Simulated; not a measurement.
zircon-structured LuPO₄: a workflow

**The experiment.** The Crystallography Open Database holds a measured cell of tetragonal LuPO4 (space group I4_1/amd) at 298.15 K (2009, doi:10.2138/am.2009.2899): a, c = 6.790, 5.956 Å, 11.44 Å³/atom.

The computed numbers are results of r²SCAN, scalar-relativistic (no spin polarisation) in a plane-wave PAW code at 500 eV, 4×4×4 k-mesh, Gaussian smearing of 0.05 eV. The datasets are the program's generated set soft_2.

The start was a prototype's sites filled with these elements; the Crystallography Open Database holds the compound in this structure.

The first cell, 2 % over the database's volume:

```xyz
12
Lattice="-3.3785 3.3785 3.0590 3.3785 -3.3785 3.0590 3.3785 3.3785 -3.0590" Properties=species:S:1:pos:R:3 pbc="T T T"
P     0.0000    0.0000    3.0590
P     3.3785    0.0000    1.5295
Lu    0.0000    3.3785    1.5295
Lu    0.0000    0.0000    0.0000
O     3.3785    2.1352   -1.1006
O     3.3785    1.2433    2.6301
O     3.3785   -1.2433    2.6301
O     0.0000    1.2433    1.9584
O     1.2433    0.0000    4.1597
O     4.6219    0.0000    0.4289
O     2.1352    0.0000    0.4289
O     2.1352    3.3785    1.1006
```

The first steps of the search for zero pressure:

| run | level | k-mesh | kind | V (Å³/atom) | P (GPa) | gap on the mesh (eV) |
| --- | --- | --- | --- | --- | --- | --- |
| 1 | PBE, 420 eV | 4×4×4 | cell and atoms relaxed | 11.83 | 0.1 | 5.83 |
| 2 | r²SCAN | 4×4×4 | shape and atoms relaxed, volume fixed | 11.83 | -4.5 | 6.61 |

Problem. At which volume does r²SCAN reach zero pressure?

Solution. 11.46 Å³/atom, about 1.5 % under the start.

The steps that followed:

| run | level | k-mesh | kind | V (Å³/atom) | P (GPa) | E − E(final) (meV/atom) | gap on the mesh (eV) |
| --- | --- | --- | --- | --- | --- | --- | --- |
| 3 | r²SCAN | 4×4×4 | shape and atoms relaxed, volume fixed | 11.47 | -0.2 | 0.0 | 6.86 |
| 4 | r²SCAN | 4×4×4 | shape and atoms relaxed, volume fixed | 11.46 | 0.0 | 0.0 | 6.87 |

The cell is relaxed to zero pressure at this level.

The final structure (symmetry read at 0.01 Å). It takes space group I4_1/amd (No. 141, tetragonal). The conventional cell has a = 6.796 Å, b = 6.796 Å, c = 5.955 Å, α = 90.00°, β = 90.00°, γ = 90.00°. P (site symmetry -4m2) is surrounded by 4 O at 1.54 Å. Around Lu (site symmetry -4m2) lie 8 O at 2.26 to 2.34 Å. O (site symmetry m) has 1 P at 1.54 Å as nearest neighbours. (Neighbours are counted to 15 % beyond the shortest distance.)

- At the final geometry the gap, band path included, is 6.87 eV.
- The equation of state gives B0 = 157 GPa and B0′ = 6.2.
- The elastic tensor is positive definite (smallest eigenvalue 24 GPa).
- Against the elements' standard states, run alike and uncorrected, the formation energy is -3.27 eV/atom.
- The runs in the table took roughly 5 core-minutes.

**Reading the result.**

Within 0.6 eV of the edges the projected states are 88 % O 2p at the top of the valence band and 71 % Lu 5d at the bottom of the conduction band. Crossing the gap moves an electron from the anion's filled p shell to the metal's empty orbitals, as in ionic insulators.

**Comparison.** The computed cell (6.796, 5.955 Å, 11.46 Å³/atom) differs from the database's by +0.2 % in volume, about +0.1 % in length. Agreement this close is partly luck: the calculation is for a static lattice, the crystal has zero-point motion and thermal expansion, roughly 0.7 to 1.7 % in volume at 298.15 K by Grüneisen's rule, γ·3k_BT/(B0·V0) with γ of 1 to 2.5.

Semilocal functionals underestimate band gaps, commonly by a third or more. These numbers lack spin–orbit coupling.

Hardware for the timed run behind this: 4 threads of Arm Neoverse V2. The host was shared, and the program was a development build.
